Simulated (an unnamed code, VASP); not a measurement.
# InAs: VASP beside the unnamed code, part 3 of 5

Aim: how closely do two programs agree when they are given the same cell, functional and k mesh? The structure shown is the end of the unnamed-code relaxation below.

VASP 6.6.1 and the unnamed code.

So far: The starting structure; the unnamed code: relaxation, PBEsol; VASP: single point, PBEsol, pair 1.

## Step 3: VASP: single point, PBEsol, pair 1 (continued)

Level of this step: PBEsol; plane waves and PAW (As, In_d) (VASP).

Numbers of over 12 decimals in the logs are rounded to 6 here.

Parts of OUTCAR (step 3):

```text
ion  position               nearest neighbor table
   1  0.747  0.747  0.747-   2 2.64   2 2.68   2 2.68   2 2.68
   2  0.003  0.003  0.003-   1 2.64   1 2.68   1 2.68   1 2.68

  LATTYP: Found a trigonal (rhomboedric) cell.
 ALAT       =     4.2976883916
 COS(alpha) =     0.4678935554

 Subroutine GETGRP returns: Found  6 space group operations
 (whereof  6 operations were pure point group operations)

The static configuration has the point symmetry C_3v.

   k-points           NKPTS =   1728   k-points in BZ     NKDIM =   1728   number of bands    NBANDS=     15

   dimension x,y,z NGX =    32 NGY =   32 NGZ =   32
   dimension x,y,z NGXF=    64 NGYF=   64 NGZF=   64

   ENCUT  =  500.0 eV  36.75 Ry    6.06 a.u.   7.84  7.84  7.84*2*pi/ulx,y,z

   NELECT =      18.0000    total number of electrons

 k-points in reciprocal lattice and weights: Points of the shifted mesh
   0.04166667  0.04166667  0.04166667       0.001
   0.04166667  0.04166667  0.12500000       0.001
   0.04166667  0.04166667  0.20833333       0.001
   0.04166667  0.04166667  0.29166667       0.001
   0.04166667  0.04166667  0.37500000       0.001
   0.04166667  0.04166667  0.45833333       0.001
   0.04166667  0.04166667  0.54166667       0.001
   0.04166667  0.04166667  0.62500000       0.001
   0.04166667  0.04166667  0.70833333       0.001
[...]
0.95833333  0.95833333  0.87500000       0.001
   0.95833333  0.95833333  0.95833333       0.001

 average (electrostatic) potential at core
       1 -50.0536       2 -96.9540

 E-fermi :   3.9617

 k-point     1 :       0.0417    0.0417    0.0417
  band No.  band energies     occupation
    ...
      5     -10.3385      2.00000
      6      -7.7147      2.00000
      7       2.9082      2.00000
      8       3.6654      2.00000
      9       3.6654      2.00000
     10       4.1277      0.00000
     11       7.5015      0.00000
     12       7.5015      0.00000
     13       7.9131      0.00000
     14      11.0632      0.00000
    ...

 k-point     2 :       0.0417    0.0417    0.1250
  band No.  band energies     occupation
    ...
      5     -10.3377      2.00000
      6      -7.6282      2.00000
      7       2.0717      2.00000
      8       3.6123      2.00000
      9       3.6313      2.00000
     10       4.5533      0.00000
     11       7.5346      0.00000
     12       7.5856      0.00000
     13       8.1404      0.00000
     14      11.5746      0.00000
    ...

 k-point     3 :       0.0417    0.0417    0.2083
  band No.  band energies     occupation
    ...
      5     -10.3364      2.00000
      6      -7.4254      2.00000
      7       0.9607      2.00000
      8       3.4065      2.00000
      9       3.4661      2.00000
     10       4.8990      0.00000
     11       7.7313      0.00000
     12       7.8654      0.00000
     13       8.5916      0.00000
     14      11.7783      0.00000
    ...

  Total       -0.7413555     -0.7413555     -0.7413555      0.3820591      0.3820591      0.3820591
  in kB      -20.2118017    -20.2118017    -20.2118017     10.4161945     10.4161945     10.4161945
  external PRESSURE =     -20.2118017 kB  Pullay stress =       0.0000000 kB

  energy-cutoff  :      500.00
  volume of cell :       58.77
      direct lattice vectors                 reciprocal lattice vectors
    -0.096822430  3.038153298  3.038153298    -0.156908322  0.162073414  0.162073414
     3.038153298 -0.096822430  3.038153298     0.162073414 -0.156908322  0.162073414
     3.038153298  3.038153298 -0.096822430     0.162073414  0.162073414 -0.156908322

 POSITION                                       TOTAL-FORCE (eV/Angst)
 -----------------------------------------------------------------------------------
      4.46931      4.46931      4.46931        -0.000287     -0.000287     -0.000287
      0.01530      0.01530      0.01530         0.000287      0.000287      0.000287
 -----------------------------------------------------------------------------------
    total drift:                               -0.000375     -0.000375     -0.000375

  FREE ENERGIE OF THE ION-ELECTRON SYSTEM (eV)
  ---------------------------------------------------
  free  energy   TOTEN  =        -8.4581315091 eV

  energy  without entropy=       -8.4581315091  energy(sigma->0) =       -8.45813151

 total charge
# of ion       s       p       d       tot
------------------------------------------
    1        1.230   1.518   0.019   2.767
    2        0.850   0.678   9.881  11.409
--------------------------------------------------
tot          2.080   2.196   9.900  14.176

[... 3 further parts left out ...]
```

The run ends at a pressure of -2.02 GPa, with forces up to 5.0e-4 eV/Å.

## Step 4: Comparison

Known differences besides the potentials themselves: the data sets hold 28 valence electrons in the unnamed code (on its PAW soft_1 files) and 18 in VASP; the cutoff is 420 eV in the unnamed code and 500 eV in VASP; the unnamed code makes its cores anew for this functional, VASP keeps those of its PBE data sets; the unnamed code's pressure holds a Pulay correction, VASP's none. Total energies have different zeros and are not compared.

Both answers:

```tsv
quantity	unnamed code	VASP	difference
pressure (GPa)	-2.08	-2.02	-0.06
gap on the k mesh (eV)	0.331	0.332	-0.001
```

A gap on the mesh is an upper bound, since the band edges may lie between its points.

## Step 5: unnamed code: relaxation, PBEsol

This run makes the geometry at which the two programs are then compared. The cell compared in this pair holds 55.35 Å³, against 58.77 Å³ for the pair before.

The structure compared here is the end of the unnamed-code relaxation.

input.yaml reads:

```yaml
crystal:
  lattice:
    - [0.0, 2.9827924405, 3.0774270769]
    - [2.9827924405, 0.0, 3.0774270769]
    - [2.9827924405, 2.9827924405, 0.0]
  atoms:
    - { symbol: As, position: [0.7499828479, 0.7499828479, 0.7499940737] }
    - { symbol: In, position: [1.71521e-05, 1.71521e-05, 5.9263e-06] }
  conventional_axes: [[-1, 1, 1], [1, -1, 1], [1, 1, -1]]
kpoints:
  mp_grid: { grid: [12, 12, 12], shift: [0.5, 0.5, 0.5] }
hamiltonian:
  xc: pbesol
  pseudopotentials: { kind: paw, paw: { folder: soft_1 }, xc_functional: pbe }
scf:
  occupations: { method: gaussian, width: 0.015 }
output:
  forces: true
  stress: true
  eigenvalues: true
relax:
  adjacent_minimum: "off"
  f_tol: 0.001
  max_steps: 60
  cell: { stress_tol: 0.01, fix: [a, b, angles] }
```

Launch:

```
$ dft run input.yaml --threads 4 --pin off --max-ram 10240MiB --backend cpu --events-out ev --progress --plain --runs-dir out
```

The log of the run:

```text
[...]
Crystal: 2 atoms, lattice volume = 54.760 Å³
Basis set: ecut = 420 eV, 1063 PW (Γ), exchange–correlation on 60×60×60 points (8 copies of the dense FFT grid, shifted against one another)
Bands: 18, of which v1, the nominal top of the filled ones, is band 14 counted from 1 (13 counted from 0)
Symmetry: 2 space group operations
[...]
k-points: 468 of 1728 (time reversal used)
[...]
--- Relaxed structure (3 steps of the walk, 3 accepted, 1 SCFs on fresh bases) ---
[...]
cell:  # Å, volume = 55.3541 Å³
    - [0, 2.9827924405, 3.110812]
    - [2.9827924405, 0, 3.110812]
    - [2.9827924405, 2.9827924405, 0]
  atoms:
    - { symbol: As, position: [0.749982, 0.749982, 0.750001] }
    - { symbol: In, position: [1.7819260457841262e-5, 1.7819260457841262e-5, -1.2167208249106145e-6] }
[key lines of the parts left out:]
SCF converged after 6 iterations
Free energy (F): -10338.886147 eV
Fermi energy:    7.731845 eV
P = ⅓ Tr σ = 1.0447 GPa (10.447 kbar)
```

The job ended after 84 s (4 threads of Arm Neoverse N1, shared host; peak memory 0.78 GiB).

(Continued in part 4 of 5.)

[Lines on the potential files, build, host, timing and source positions are cut from VASP's logs without a mark.]

[Logs are printed without paths, hosts, clocks, repeated set-up lines and the standing remarks that a program may print on its own settings, such as how far it seeks lower states.]

[Hosts, paths, dates, database ids (printed as entryN), source tags and the programs' standing remarks are cut or masked in the printed files.]

[VASP runs that did not converge can be left out without a line of their own.]
